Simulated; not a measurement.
# Si (P6/mmm): further runs, part 2 of 2

### Step 3. Relaxation of cell and atoms, PBE+D4

The input, input.yaml:

```yaml
crystal:
  lattice:
    - [2.6205428149, 0.0, 0.0]
    - [-1.3102714075, 2.2694566494, 0.0]
    - [0.0, 0.0, 2.46635439]
  atoms:
    - { symbol: Si, position: [0.0, 0.0, 0.0] }
hamiltonian:
  xc: pbe
  pseudopotentials: { kind: paw }
  dispersion: d4
kpoints:
  mp_grid: { grid: [12, 12, 11] }
scf:
  occupations: { method: fermi_dirac, width: 0.05 }
output:
  forces: true
  stress: true
  eigenvalues: true
  write_density: true
  write_potential: true
  elf: true
  volumetric_format: npy
relax:
  f_tol: 0.01
  max_steps: 40
  cell: { stress_tol: 0.05 }
```

Potentials or basis: built-in PAW.

Started as:

```bash
dft run input.yaml --threads 2 --pin off --max-ram 5632MiB --backend cpu --events-out ev --progress --plain --runs-dir out
```

Output:

```text
Warning: RAYON_NUM_THREADS=2 ignored (pool sized by the plan → 2); use --threads N
Engine: dft, aarch64-unknown-linux-gnu
Pseudopotentials: kind: paw
Pseudopotential: Si, paw, valence charge 4, recommended cutoff 420 eV (normal), Si.paw
Functional definition: PBE
  parameter kappa = 0.804
  parameter beta = 0.06672455060314922
  exchange = pbe_x(kappa = kappa, mu = beta*pi^2/3)
  correlation = pbe_c(beta = beta)
Crystal: 1 atoms, lattice volume = 14.668 Å³
Basis set: ecut = 420 eV, 279 PW (Γ), exchange–correlation on 36×36×36 points (8 copies of the dense FFT grid, shifted against one another)
Bands: 6, of which v1, the nominal top of the filled ones, is band 2 counted from 1 (1 counted from 0)
Symmetry: 24 space group operations
Space group: P6/mmm (ITA 191), of the structure as read, at distance tolerance 2.4e-5 Å
k-points: 114 of 1584
Non-local potential: Si, projectors of the file, l = 0: 2, l = 1: 2, l = 2: 2
PAW form: soft (Blöchl's): semilocal exchange-correlation on the pseudo side does not see the compensation charge
PAW one-centre angular grid: Si, 110 points (default); XC on 64 Gauss nodes
Initial density: superposition of atomic densities (neutral atoms: chi_scale 0, normalization atom), corrected by the library's trained network
Initial wavefunctions: pseudopotential atomic-orbital guess
Functional: x = pbe(κ = 0.804, μ = 0.2195149727645171), c = pbe(β = 0.06672455060314922)
SCF iter   1: F=—  HF=-635.946412 eV  |F-HF|=—  |Δ(HF+E_count)|=         —  Δρ=1.91e-3  dr2=4.59e-4  ethr=1.77e-3  ⟨swp⟩=5.4  Hψ=6453  notcnv=0
preconditioner: auto → none  [metal: Δε(μ)=0.056 eV  Ē_g=13.905 eV  σ=0.050 eV  W_gap=0.26  n_scr=0 (ndim 8)  ℏωp=19.4 eV  f_vac=0.000  D(μ)=0.39/eV (n_scr^D=0)]
SCF iter   2: F=—  HF=-635.946350 eV  |F-HF|=—  |Δ(HF+E_count)|=   6.23e-5  Δρ=6.92e-4  dr2=4.63e-5  ethr=1.15e-5  ⟨swp⟩=1.4  Hψ=1657  notcnv=0
SCF iter   3: F=—  HF=-635.946340 eV  |F-HF|=—  |Δ(HF+E_count)|=   1.03e-5  Δρ=1.28e-4  dr2=1.17e-6  ethr=1.16e-6  ⟨swp⟩=1.6  Hψ=786  notcnv=0
iter 4 did not close the SCF: its close was put off for the readings that it lacked (scf_convergence_deferred on its scf_iter line)
SCF iter   4: F=-635.946341 eV  HF=-635.946341 eV  |F-HF|=1.68e-8  |Δ(HF+E_count)|=   8.77e-7  Δρ=1.54e-5  dr2=3.61e-8  ethr=2.91e-8  ⟨swp⟩=2.0  Hψ=892  notcnv=0
iter 5 did not close the SCF: its close was put off for the readings that it lacked (scf_convergence_deferred on its scf_iter line)
[... 36 lines left out ...]
SCF iter   2: F=—  HF=-635.948830 eV  |F-HF|=—  |Δ(HF+E_count)|=   1.82e-5  Δρ=5.67e-6  dr2=5.32e-10  ethr=5.71e-11  ⟨swp⟩=2.0  Hψ=918  notcnv=0
SCF iter   3: F=—  HF=-635.948830 eV  |F-HF|=—  |Δ(HF+E_count)|=   3.10e-9  Δρ=2.78e-6  dr2=1.15e-10  ethr=1.33e-11  ⟨swp⟩=2.0  Hψ=872  notcnv=0
SCF iter   4: F=-635.948830 eV  HF=-635.948830 eV  |F-HF|=7.96e-13  |Δ(HF+E_count)|=   1.00e-9  Δρ=8.43e-8  dr2=1.04e-12  ethr=1.00e-12  ⟨swp⟩=3.2  Hψ=2421  notcnv=0
SCF 5 converged in 4 iterations: F = -635.948830 eV  dr2 = 1.04e-12
relax step   5: F+E_penalty+E_count = -635.94883019 eV  Δ(F+E_penalty+E_count) = +3.199e-5 eV  max|allowed force component| = 0.000e0 eV/Å  Δτ_max = 0.0000 Å  P = -0.009 GPa  Ω = 14.493 Å³  stress off target by 1.01e-2 GPa  SCF on the basis re-selected at this cell (its energy is not comparable with the rows above)  (4 SCF iters)
basis re-selected at this cell: Δ(F+E_penalty+E_count) = +3.199e-5 eV, ΔP = -0.005 GPa vs the last step (what re-selecting the basis moved, of the pressure what is left beyond the Pulay correction that the steps carried, after the strain that the cell walked since its last selection, with what the two solves' SCF thresholds leave and, on support functions, any second-order correction that the steps lacked; it is no measure of the basis error at this ecutwfc). This SCF's stress stands 1.01e-2 GPa from its target on what of the cell is left free (relax.cell.stress_tol is 5.00e-2 GPa) and its largest allowed force component is 0.00e0 eV/Å (relax.f_tol is 1.00e-2 eV/Å): within both
SCF converged after 4 iterations
Free energy (F): -635.948830 eV
Harris-Foulkes:  -635.948830 eV  (|F-HF|=7.96e-13)
Internal energy: -635.946479 eV  (E = F + TS)
E sigma→0 (E₀):  -635.947654 eV
Entropy (-TS):   -0.002351 eV (-2.351 meV/atom)
Fermi energy:    10.356472 eV
--- Per-component energies (eV) ---
  E_band       = 19.027407
  E_kinetic    = 41.848592
  E_local      = -0.137736  (includes V_loc(G=0)·N_el)
  E_nonlocal   = 25.534503
  E_hartree    = 1.025260
  E_xc         = -56.165027
  E_vxc        = -48.069919  (∫ρ·V_xc dr)
  E_paw        = -512.474601  (= ΣΔE_a)
  E_vpaw       = -2.198561  (= ΣTr[D̂ρ^β])
  E_aug_tail   = 0.000007  (compensation charges beyond the density's cutoff)
  E_ewald      = -135.133759
  E_disp       = -0.443718  (pairwise vdW)
  E_smearing   = -0.002351  (= −TS)
  E_closure    = 0.000000  (closes the sum)
  Σ components = -635.948830   (vs F -635.948830, Δ=0.00e0)
--- Forces (eV/Å), atoms counted from 1 ---
  atom   1  Si     0.00000000     0.00000000     0.00000000
  max |Σ_I F_I| component: 2.25e-34 eV/Å
--- Stress (GPa, compression-positive) ---
       -0.008159       0.000000       0.000000
        0.000000      -0.008159       0.000000
        0.000000       0.000000      -0.010087
  P = ⅓ Tr σ = -0.0088 GPa (-0.088 kbar)
--- Band table (eV; the first three rows and the last of 114) ---
  k-point 0: bands = ["-3.8462", "17.7829", "18.1028", "21.1622", "21.1622", "22.8486"]
  k-point 1: bands = ["-3.6549", "14.5645", "21.2821", "21.3109", "21.3109", "22.9992"]
  k-point 2: bands = ["-3.0836", "11.3355", "21.7556", "21.7556", "23.4362", "23.4362"]
  k-point 113: bands = ["9.1332", "9.3222", "9.3222", "11.9729", "14.4686", "14.4686"]
--- Relaxed structure (4 steps of the walk, 4 accepted, 1 SCFs on fresh bases) ---
  F+E_penalty+E_count = -635.94883019 eV   max|allowed force component| = 0.000e0 eV/Å   (the final SCF, on the basis selected at the relaxed cell)
  cell:  # Å, volume = 14.4929 Å³
    - [2.5990815544256476, 2.8631109168444688e-11, 1.8111936274348212e-19]
    - [-1.299540777237619, 2.250870652625842, -9.055968137346322e-20]
    - [1.7046259762569117e-19, 6.209370366685142e-33, 2.477340561742589]
  atoms:
    - { symbol: Si, position: [0.0, 0.0, 0.0] }
```

v_z.tsv:

```text
# z_ang	v_es[eV]	v_tot[eV]
# format = dft-planar-average/11
# xc	pbe
# density_cutoff_ev	1680
# datasets	Si=:simpson_from_first_knot:soft
# lattice	2.599081554	0.000000000	0.000000000
# lattice	-1.299540777	2.250870653	-0.000000000
# lattice	0.000000000	0.000000000	2.477340562
# sites	1
# site	14	0.000000000	0.000000000	0.000000000
0.000000	-8.997449e0	-2.221737e1
0.137630	-8.259475e0	-2.132810e1
0.275260	-6.146580e0	-1.876490e1
0.412890	-2.941852e0	-1.484319e1
0.550520	8.937776e-1	-1.022950e1
0.688150	4.699171e0	-5.901672e0
[... 10 lines left out ...]
2.202080	-6.146580e0	-1.876490e1
2.339711	-8.259475e0	-2.132810e1
```

It took 3 s on 2 threads of Arm Neoverse V2, shared host; peak memory 0.27 GiB.

What came out:

* Free energy: -635.9488 eV
* Relaxed volume: 14.49 Å³/atom
* Relaxed cell: a = 2.599 Å, b = 2.599 Å, c = 2.477 Å, α = 90.00°, β = 90.00°, γ = 120.00°
* Space group after relaxing (to 0.05 Å): P6/mmm (No. 191)
* Energy gained by relaxing: 2.5 meV/atom
* Ionic steps: 5
* Pressure after relaxing: 0.0 GPa
* Band gap on the k mesh: none (metal or under the smearing width)

The path:
```tsv
step	energy change (eV)	largest force (eV/Å)	volume (Å³)
1	0.0000	0.0000	14.67
2	-0.0024	0.0000	14.53
3	-0.0025	0.0000	14.49
4	-0.0025	0.0000	14.49
5	-0.0025	0.0000	14.49
```

Final structure:
```cif
data_structure
_symmetry_space_group_name_H-M 'P 1'
_symmetry_Int_Tables_number 1
_cell_length_a 2.5991
_cell_length_b 2.5991
_cell_length_c 2.4773
_cell_angle_alpha 90.000
_cell_angle_beta 90.000
_cell_angle_gamma 120.000
_cell_volume 14.49
loop_
_atom_site_label
_atom_site_type_symbol
_atom_site_fract_x
_atom_site_fract_y
_atom_site_fract_z
_atom_site_occupancy
Si1 Si 0.00000 0.00000 0.00000 1
```

Caveat: the plane-wave basis is chosen anew once the cell has moved, so the energies of steps on either side of that aren't comparable; pairwise dispersion overbinds metals, which lowers pressure and volume.

### Step 4. Relaxation of cell and atoms, PBEsol+D3(BJ)

input.yaml, as its differences from that of step 3:

```diff
@@ -8,5 +8,5 @@
 hamiltonian:
-  xc: pbe
+  xc: pbesol
   pseudopotentials: { kind: paw }
-  dispersion: d4
+  dispersion: d3bj
 kpoints:
@@ -19,6 +19,2 @@
   eigenvalues: true
-  write_density: true
-  write_potential: true
-  elf: true
-  volumetric_format: npy
 relax:
```

Potentials or basis: built-in PAW.

Started as:

```bash
dft run input.yaml --threads 2 --pin off --max-ram 5632MiB --backend cpu --events-out ev --progress --plain --runs-dir out
```

Output:

```text
Warning: RAYON_NUM_THREADS=2 ignored (pool sized by the plan → 2); use --threads N
Engine: dft, aarch64-unknown-linux-gnu
Pseudopotentials: kind: paw
Pseudopotential: Si, paw, valence charge 4, recommended cutoff 420 eV (normal), Si.paw
Functional definition: PBEsol
  exchange = pbesol_x
  correlation = pbesol_c
Crystal: 1 atoms, lattice volume = 14.668 Å³
Basis set: ecut = 420 eV, 279 PW (Γ), exchange–correlation on 36×36×36 points (8 copies of the dense FFT grid, shifted against one another)
Bands: 6, of which v1, the nominal top of the filled ones, is band 2 counted from 1 (1 counted from 0)
Symmetry: 24 space group operations
Space group: P6/mmm (ITA 191), of the structure as read, at distance tolerance 2.4e-5 Å
k-points: 114 of 1584
Non-local potential: Si, projectors of the file, l = 0: 2, l = 1: 2, l = 2: 2
PAW form: soft (Blöchl's): semilocal exchange-correlation on the pseudo side does not see the compensation charge
PAW frozen core: Si, regenerated for the run's functional, and the local potential with it (the file was generated under x = pbe(κ = 0.804, μ = 0.2195149727645171), c = pbe(β = 0.06672455060314922))
PAW one-centre angular grid: Si, 110 points (default); XC on 64 Gauss nodes
Initial density: superposition of atomic densities (neutral atoms: chi_scale 0, normalization atom), corrected by the library's trained network
Initial wavefunctions: pseudopotential atomic-orbital guess
Functional: x = pbesol(κ = 0.804, μ = 0.12345679012345678), c = pbesol(β = 0.046)
SCF iter   1: F=—  HF=-621.670613 eV  |F-HF|=—  |Δ(HF+E_count)|=         —  Δρ=1.56e-3  dr2=2.46e-4  ethr=1.77e-3  ⟨swp⟩=5.4  Hψ=6477  notcnv=0
[... 48 lines left out ...]
SCF converged after 4 iterations
Free energy (F): -621.677749 eV
Harris-Foulkes:  -621.677749 eV  (|F-HF|=1.14e-12)
Internal energy: -621.675435 eV  (E = F + TS)
E sigma→0 (E₀):  -621.676592 eV
Entropy (-TS):   -0.002315 eV (-2.315 meV/atom)
Fermi energy:    10.562868 eV
--- Per-component energies (eV) ---
  E_band       = 19.571760
  E_kinetic    = 42.260689
  E_local      = 0.384286  (includes V_loc(G=0)·N_el)
  E_nonlocal   = 25.680453
  E_hartree    = 0.971847
  E_xc         = -55.962919
  E_vxc        = -48.490983  (∫ρ·V_xc dr)
  E_paw        = -498.658447  (= ΣΔE_a)
  E_vpaw       = -2.206385  (= ΣTr[D̂ρ^β])
  E_aug_tail   = 0.000007  (compensation charges beyond the density's cutoff)
  E_ewald      = -136.002731
  E_disp       = -0.380180  (pairwise vdW)
  E_core_change = 0.031561  (= ΣΔE_core)
  E_smearing   = -0.002315  (= −TS)
  E_closure    = 0.000000  (closes the sum)
  Σ components = -621.677749   (vs F -621.677749, Δ=0.00e0)
--- Forces (eV/Å), atoms counted from 1 ---
  atom   1  Si    -0.00000000     0.00000000     0.00000000
  max |Σ_I F_I| component: 5.14e-34 eV/Å
--- Stress (GPa, compression-positive) ---
       -0.011583      -0.000000       0.000000
        0.000000      -0.011583       0.000000
        0.000000       0.000000      -0.018223
  P = ⅓ Tr σ = -0.0138 GPa (-0.138 kbar)
--- Band table (eV; the first three rows and the last of 114) ---
  k-point 0: bands = ["-3.8169", "18.0115", "18.3927", "21.5721", "21.5721", "23.1224"]
  k-point 1: bands = ["-3.6230", "14.7831", "21.5865", "21.7224", "21.7224", "23.2759"]
  k-point 2: bands = ["-3.0440", "11.5180", "22.1709", "22.1709", "23.7189", "23.7189"]
  k-point 113: bands = ["9.3725", "9.4952", "9.4952", "12.3506", "14.5781", "14.5781"]
--- Relaxed structure (4 steps of the walk, 4 accepted, 1 SCFs on fresh bases) ---
  F+E_penalty+E_count = -621.67774949 eV   max|allowed force component| = 0.000e0 eV/Å   (the final SCF, on the basis selected at the relaxed cell)
  cell:  # Å, volume = 14.2164 Å³
    - [2.5818224179084432, 2.844098458747862e-11, 7.890553332365104e-19]
    - [-1.2909112089788524, 2.235923801954655, -3.945276666257885e-19]
    - [7.426286164908753e-19, -7.761870874023622e-33, 2.4626625190494527]
  atoms:
    - { symbol: Si, position: [0.0, 0.0, 0.0] }
```

Wall time 2.4 s (2 threads of Arm Neoverse V2, shared host); peak memory 0.27 GiB.

What came out:

- Free energy: -621.6777 eV
- Relaxed volume: 14.22 Å³/atom
- Relaxed cell: a = 2.582 Å, b = 2.582 Å, c = 2.463 Å, α = 90.00°, β = 90.00°, γ = 120.00°
- Space group after relaxing (to 0.05 Å): P6/mmm (No. 191)
- Energy gained by relaxing: 7.2 meV/atom
- Ionic steps: 5
- Pressure after relaxing: 0.0 GPa
- Band gap on the k mesh: none (metal or under the smearing width)

The path:
```tsv
step	energy change (eV)	largest force (eV/Å)	volume (Å³)
1	0.0000	0.0000	14.67
2	-0.0069	0.0000	14.31
3	-0.0072	0.0000	14.21
4	-0.0072	0.0000	14.22
5	-0.0072	0.0000	14.22
```

Final structure:
```xyz
1
Lattice="2.5818 0.0000 0.0000 -1.2909 2.2359 0.0000 0.0000 0.0000 2.4627" Properties=species:S:1:pos:R:3 pbc="T T T"
Si    0.0000    0.0000    0.0000
```

Caveat: the plane-wave basis is chosen anew once the cell has moved, so the energies of steps on either side of that aren't comparable; pairwise dispersion overbinds metals, which lowers pressure and volume; the PAW data sets come from PBE, with cores solved anew for the run's functional, which leaves a small shift of forces and pressure.

### Step 5. Relaxation of cell and atoms, PBEsol+D4

input.yaml, as its differences from that of step 4:

```diff
@@ -10,3 +10,3 @@
   pseudopotentials: { kind: paw }
-  dispersion: d3bj
+  dispersion: d4
 kpoints:
```

Started as:

```bash
dft run input.yaml --threads 2 --pin off --max-ram 5632MiB --backend cpu --events-out ev --progress --plain --runs-dir out
```

It took 2.9 s on 2 threads of Arm Neoverse V2, shared host; peak memory 0.27 GiB.

Results (log left out):

```yaml
Free_energy: -621.5582 eV
Relaxed_volume: 14.40 Å³/atom
Relaxed_cell: a = 2.593 Å, b = 2.593 Å, c = 2.473 Å, α = 90.00°, β = 90.00°, γ = 120.00°
Space_group_after_relaxing_to_0.05_Å: P6/mmm (No. 191)
Energy_gained_by_relaxing: 3.6 meV/atom
Ionic_steps: 5
Pressure_after_relaxing: 0.0 GPa
Band_gap_on_the_k_mesh: none (metal or under the smearing width)
```

Step by step:
```csv
step,energy change (eV),largest force (eV/Å),volume (Å³)
1,0.0000,0.0000,14.67
2,-0.0034,0.0000,14.46
3,-0.0036,0.0000,14.40
4,-0.0036,0.0000,14.40
5,-0.0036,0.0000,14.40
```

Final structure:
```xyz
1
Lattice="2.5934 0.0000 0.0000 -1.2967 2.2459 0.0000 0.0000 0.0000 2.4727" Properties=species:S:1:pos:R:3 pbc="T T T"
Si    0.0000    0.0000    0.0000
```

Levels at points of the mesh, in eV from the Fermi level:
```csv
k point,band 1,band 2,band 3,band 4,band 5,band 6
"(0.00, 0.00, 0.00)",-14.26,7.45,7.76,10.86,10.86,12.50
"(0.00, -0.50, 0.00)",-7.53,-6.89,5.44,6.68,12.85,14.92
```

Caveat: the plane-wave basis is chosen anew once the cell has moved, so the energies of steps on either side of that aren't comparable; pairwise dispersion overbinds metals, which lowers pressure and volume; the PAW data sets come from PBE, with cores solved anew for the run's functional, which leaves a small shift of forces and pressure.

### Step 6. Overview

| level | gap on the mesh (eV) | pressure (GPa) | relaxed volume (Å³/atom) |
| --- | --- | --- | --- |
| PBE+D3(BJ) | none | 0.0 | 14.45 |
| PBE+D4 | none | 0.0 | 14.49 |
| PBEsol+D3(BJ) | none | 0.0 | 14.22 |
| PBEsol+D4 | none | 0.0 | 14.40 |

Alike in all rows: task relaxation of cell and atoms; potentials or basis built-in PAW; no spin polarisation; cell relaxed; k mesh 12 × 12 × 11; cutoff (eV) 420; smearing fermi-dirac 0.05 eV.

Caveats: the plane-wave basis is chosen anew once the cell has moved, so the energies of steps on either side of that aren't comparable; pairwise dispersion overbinds metals, which lowers pressure and volume; the PAW data sets come from PBE, with cores solved anew for the run's functional, which leaves a small shift of forces and pressure (some runs).

Total energies depend on the potentials used, so only differences within one code and one set of settings carry meaning.
